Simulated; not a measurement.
# MgF2: response to strain, part 2 of 2

MgF2 is deformed so: zz strain of +3 %. What stress and forces result, by LAPW, PAW and all-electron datasets made for the crystal?

DFT LDA; a database cell (COD). «Crystal datasets» are all-electron PAW datasets made for this crystal. Earlier steps stand in the parts before.

## (5) All-electron PAW on datasets made for the crystal

The input, input.yaml:

```yaml
crystal:
  lattice:
    - [4.6213, 0.0, 0.0]
    - [0.0, 4.6213, 0.0]
    - [0.0, 0.0, 3.106377]
  atoms:
    - { symbol: Mg, position: [0.0, 0.0, 0.0] }
    - { symbol: Mg, position: [0.5, 0.5, 0.5] }
    - { symbol: F, position: [0.3028, 0.3028, 0.0] }
    - { symbol: F, position: [0.1972, 0.8028, 0.5] }
    - { symbol: F, position: [0.6972, 0.6972, 0.0] }
    - { symbol: F, position: [0.8028, 0.1972, 0.5] }
kpoints:
  mp_grid: { grid: [5, 5, 7] }
scf:
  occupations: { method: fermi_dirac, width: 0.02 }
hamiltonian:
  xc: lda
  pseudopotentials: { kind: all_electron, datasets: crystal }
output:
  forces: true
  stress: true
  eigenvalues: true
  efg: { contact_densities: true }
```

Command:

```bash
> dft run input.yaml --threads 2 --pin off --max-ram 8192MiB --backend cpu --events-out ev --progress --plain --runs-dir out
```

Standard output:

```text
hamiltonian.pseudopotentials.datasets: crystal makes datasets for this crystal and solves the spheres of its atoms anew in each pass: cutoff 380.0 eV, the density's 1520.0 eV; for an error of 0.50 meV an atom under PBE, 3.0 meV for the cell; an energy difference from a run of another recipe may be off by several times the error for the cell, under r2SCAN by more, where some 0.1 meV an atom stays at smaller errors; F in spheres of 0.974 Å, 7 of its electrons in bands; Mg in spheres of 1.000 Å, 10 of its electrons in bands
Engine: dft
Pseudopotentials: kind: all_electron
Pseudopotential: Mg, paw, valence charge 10, recommended cutoff 380 eV (normal), Koelling and Harmon's equation, gaussian nucleus
Pseudopotential: F, paw, valence charge 7, recommended cutoff 380 eV (normal), Koelling and Harmon's equation, gaussian nucleus
Functional definition: SPW92
  exchange = slater_x
  correlation = pw_c
Crystal: 6 atoms, lattice volume = 66.341 Å³
Basis set: ecut = 380 eV, 1129 PW (Γ)
Bands: 30, of which v1, the nominal top of the filled ones, is band 24 counted from 1 (23 counted from 0)
Symmetry: 16 space group operations
Space group: P42/mnm (ITA 136), of the structure as read, at distance tolerance 4.0e-5 Å
k-points: 24 of 175
Non-local potential: Mg, projectors of the file, l = 0: 2, l = 1: 2
Non-local potential: F, projectors of the file, l = 0: 2, l = 1: 2
PAW form: soft (Blöchl's): semilocal exchange-correlation on the pseudo side does not see the compensation charge
PAW one-centre angular grid: Mg, 110 points (default); XC on its mesh's 1909 points in the sphere
PAW one-centre angular grid: F, 110 points (default); XC on its mesh's 1921 points in the sphere
Initial density: superposition of atomic densities (neutral atoms: chi_scale 0, normalization atom)
Initial wavefunctions: pseudopotential atomic-orbital guess
Functional: x = slater, c = lda
iter 1 solved again at ethr=1.45e-2 eV; its pass at ethr=1.00e-1 eV (dr2=6.96e0 eV) is discarded
SCF iter   1: F=—  HF=-21687.924039 eV  |F-HF|=—  |Δ(HF+E_count)|=         —  Δρ=1.09e-1  dr2=6.87e0  ethr=1.45e-2  ⟨swp⟩=2.7  Hψ=3661  notcnv=0
preconditioner: auto → Resta (q_TF=auto, 2.585 Å⁻¹)  ε∞=2.6  [insulator: Δε(μ)=8.267 eV  Ē_g=20.410 eV  σ=0.020 eV  W_gap=1.00  n_scr=18 (ndim 8)  ℏωp=25.8 eV  f_vac=0.000  D(μ)=0.00/eV (n_scr^D=0)  ε∞_Penn≈2.6]
iter 2 solved again at ethr=6.63e-4 eV; its pass at ethr=1.43e-2 eV (dr2=3.18e-1 eV) is discarded
SCF iter   2: F=—  HF=-21685.907064 eV  |F-HF|=—  |Δ(HF+E_count)|=    2.02e0  Δρ=3.25e-2  dr2=3.18e-1  ethr=6.63e-4  ⟨swp⟩=3.0  Hψ=3295  notcnv=0  defer=13
SCF iter   3: F=—  HF=-21685.796410 eV  |F-HF|=—  |Δ(HF+E_count)|=   1.11e-1  Δρ=1.58e-2  dr2=1.40e-1  ethr=6.63e-4  ⟨swp⟩=2.3  Hψ=1450  notcnv=0  defer=6
SCF iter   4: F=—  HF=-21685.765580 eV  |F-HF|=—  |Δ(HF+E_count)|=   3.08e-2  Δρ=3.06e-3  dr2=2.43e-3  ethr=2.92e-4  ⟨swp⟩=2.8  Hψ=1712  notcnv=0  defer=10
SCF iter   5: F=—  HF=-21685.771374 eV  |F-HF|=—  |Δ(HF+E_count)|=   5.79e-3  Δρ=3.79e-4  dr2=2.37e-5  ethr=5.07e-6  ⟨swp⟩=3.7  Hψ=2042  notcnv=0  defer=10
SCF iter   6: F=—  HF=-21685.771388 eV  |F-HF|=—  |Δ(HF+E_count)|=   1.33e-5  Δρ=1.02e-4  dr2=2.79e-6  ethr=4.93e-8  ⟨swp⟩=3.2  Hψ=1793  notcnv=0  defer=2
SCF iter   7: F=—  HF=-21685.771388 eV  |F-HF|=—  |Δ(HF+E_count)|=   5.56e-7  Δρ=4.02e-5  dr2=5.93e-7  ethr=5.81e-9  ⟨swp⟩=3.1  Hψ=1496  notcnv=0  defer=2
SCF iter   8: F=-21685.771388 eV  HF=-21685.771388 eV  |F-HF|=1.47e-8  |Δ(HF+E_count)|=   2.22e-7  Δρ=7.90e-6  dr2=3.17e-8  ethr=1.24e-9  ⟨swp⟩=3.1  Hψ=1695  notcnv=0  defer=1
SCF 1 converged in 8 iterations: F = -21685.771398 eV  dr2 = 3.17e-8
  Residual-converged pass: ⟨swp⟩=2.9  Hψ=1293  notcnv=0  max |occ|·‖R‖ = 6.6e-6 eV (tolerance 6.7e-6 eV)  dr2=3.16e-8  dr2_onsite=2.15e-8  max |Δocc| = 0.0e0
SCF converged after 8 iterations
Free energy (F): -21685.771398 eV
Harris-Foulkes:  -21685.771398 eV  (|F-HF|=1.47e-8)
Internal energy: -21685.771398 eV  (E = F + TS)
E sigma→0 (E₀):  -21685.771398 eV
Past the cutoff: the bands carry plane waves up to 1.75 times it, of which those up to 1.5 times it add -0.000309 eV an atom, each by itself; the spheres take 0.000366 eV an atom off the energy for waves past 1.75 times it
By the cutoff:   a pressure is off by up to 0.010 GPa (1.2 times the spheres' own share and the shells' term, over an atom's volume, and 0.004 GPa: a bound that held against runs at twice the plane waves)
Past the cutoffs: a stress includes 0.0038 GPa for waves and charges beyond them, in addition to the slope of what the spheres take
In the spheres:  the bands' charges fall short by 3.4e-7 e at most (sound up to 1e-3)
Fermi energy:    5.043579 eV
--- Per-component energies (eV) ---
  The terms above E_closure are by the made datasets' own strengths, without shells solved beside the bands.
--- Forces (eV/Å), atoms counted from 1 ---
  atom   1  Mg    -0.00000000     0.00000000     0.00000000
  atom   2  Mg    -0.00000000    -0.00000000     0.00000000
  atom   3  F      0.08072655     0.08072655     0.00000000
  atom   4  F     -0.08072655     0.08072655     0.00000000
  atom   5  F     -0.08072655    -0.08072655     0.00000000
  atom   6  F      0.08072655    -0.08072655     0.00000000
  max |Σ_I F_I| component: 2.78e-17 eV/Å
--- Stress (GPa, compression-positive) ---
       -5.083635       0.000000       0.000000
        0.000000      -5.083635       0.000000
        0.000000       0.000000      -7.857357
  P = ⅓ Tr σ = -6.0082 GPa (-60.082 kbar)
--- PAW observables at the nuclei: V_zz in 10²¹ V/m², potentials from the cell's mean, atoms counted from 1 ---
  atom   1  Mg V_zz =    +0.887185   η = 0.2828   by run symmetry: allowed
            electrostatic potential = -1097.513611 V   contact ρ = 7716.667378 e/Å³
  atom   2  Mg V_zz =    +0.887185   η = 0.2828   by run symmetry: allowed
            electrostatic potential = -1097.513611 V   contact ρ = 7716.667378 e/Å³
  atom   3  F  V_zz =    -4.985051   η = 0.2818   by run symmetry: allowed
            electrostatic potential = -733.295751 V   contact ρ = 3084.268633 e/Å³
  atom   4  F  V_zz =    -4.985051   η = 0.2818   by run symmetry: allowed
            electrostatic potential = -733.295751 V   contact ρ = 3084.268633 e/Å³
  atom   5  F  V_zz =    -4.985051   η = 0.2818   by run symmetry: allowed
            electrostatic potential = -733.295751 V   contact ρ = 3084.268633 e/Å³
  atom   6  F  V_zz =    -4.985051   η = 0.2818   by run symmetry: allowed
            electrostatic potential = -733.295751 V   contact ρ = 3084.268633 e/Å³
--- Band table (eV; the first three rows and the last of 24) ---
  k-point 0: bands = ["-68.3011", "-68.3001", "-35.7509", "-35.7509", "-35.7261", "-35.7261", "-35.7239", "-35.7202", "-18.5940", "-17.7364", "-17.7364", "-17.6738", "-2.3609", "-0.7854", "-0.3354", "-0.3354", "-0.2507", "-0.1467", "0.4789", "0.4789", "0.9868", "1.4185", "1.4185", "1.7248", "8.3614", "13.4230", "13.4230"]
  k-point 1: bands = ["-68.3007", "-68.2998", "-35.7488", "-35.7488", "-35.7311", "-35.7278", "-35.7260", "-35.7260", "-18.5202", "-17.7258", "-17.7258", "-17.6864", "-2.2365", "-0.6503", "-0.4257", "-0.2764", "-0.2764", "-0.2242", "0.3149", "0.3149", "0.6181", "1.3501", "1.3501", "1.6224", "8.9535", "13.8654", "13.8654"]
  k-point 2: bands = ["-68.2997", "-68.2991", "-35.7470", "-35.7448", "-35.7440", "-35.7440", "-35.7262", "-35.7262", "-18.3260", "-17.7416", "-17.7018", "-17.7018", "-1.9061", "-0.7486", "-0.5113", "-0.2731", "-0.2466", "-0.2466", "-0.0794", "0.1097", "0.1097", "1.1612", "1.1612", "1.3171", "10.3750", "14.9174", "14.9174"]
  k-point 23: bands = ["-68.2988", "-68.2988", "-35.7596", "-35.7591", "-35.7398", "-35.7396", "-35.7268", "-35.7264", "-17.9367", "-17.9103", "-17.7346", "-17.7263", "-1.9970", "-1.9367", "-1.2287", "-1.2191", "-0.0622", "0.2507", "0.3356", "0.5672", "1.0432", "1.1024", "1.2080", "1.2440", "13.6463", "14.4691", "14.4767"]
```

Run time: 4.4 s. Hardware: 2 threads of Arm Neoverse V2, shared host; peak memory 0.55 GiB.

In short: pressure -6.01 GPa; gap on the k mesh 6.64 eV (an odd mesh misses the zone boundary); largest force 0.114 eV/Å; Vzz Mg1 0.89 (η = 0.28), F3 -4.99 (η = 0.28) (10²¹ V/m²).

## (6) Side by side

Stress (GPa, compression positive):

| method | xx | yy | zz | yz | xz | xy |
| --- | --- | --- | --- | --- | --- | --- |
| LAPW | -5.08 | -5.08 | -7.85 | 0.00 | 0.00 | 0.00 |
| PAW | -5.20 | -5.20 | -8.00 | 0.00 | 0.00 | 0.00 |
| crystal datasets | -5.08 | -5.08 | -7.86 | 0.00 | 0.00 | 0.00 |

Forces (eV/Å):

| atom | LAPW x | LAPW y | LAPW z | PAW x | PAW y | PAW z | crystal datasets x | crystal datasets y | crystal datasets z |
| --- | --- | --- | --- | --- | --- | --- | --- | --- | --- |
| Mg1 | 0.000 | 0.000 | 0.000 | 0.000 | 0.000 | 0.000 | 0.000 | 0.000 | 0.000 |
| Mg2 | 0.000 | 0.000 | 0.000 | 0.000 | 0.000 | 0.000 | 0.000 | 0.000 | 0.000 |
| F3 | 0.081 | 0.081 | 0.000 | 0.081 | 0.081 | 0.000 | 0.081 | 0.081 | 0.000 |
| F4 | -0.081 | 0.081 | 0.000 | -0.081 | 0.081 | 0.000 | -0.081 | 0.081 | 0.000 |
| F5 | -0.081 | -0.081 | 0.000 | -0.081 | -0.081 | 0.000 | -0.081 | -0.081 | 0.000 |
| F6 | 0.081 | -0.081 | 0.000 | 0.081 | -0.081 | 0.000 | 0.081 | -0.081 | 0.000 |

```
          method  pressure (GPa)  gap on the k mesh (eV)  largest force (eV/Å)  Vzz Mg1 (10²¹ V/m²)  Vzz F3 (10²¹ V/m²)  SCF cycles, all passes
            LAPW           -6.01                    6.64                 0.114                    –                   –                       7
             PAW           -6.13                    6.65                 0.114                 0.85               -5.04                       6
crystal datasets           -6.01                    6.64                 0.114                 0.89               -4.99                       8
```

## (7) What came out

The summary covers parts 1 to 2.

| quantity | value |
| --- | --- |
| pressure | LAPW -6.01, PAW -6.13, crystal datasets -6.01 GPa |
| largest shear or deviatoric stress (LAPW) | 1.85 GPa |

In words: The largest part of the stress beyond the pressure is 1.85 GPa in size, in the zz component; the atoms are carried along and not relaxed. No run of the undeformed cell stands beside it, so the pressure holds what the given cell had before the change. PAW: stress within 0.14 GPa of LAPW, forces within 1 meV/Å. Crystal datasets: stress within 0.01 GPa of LAPW, forces within 1 meV/Å.
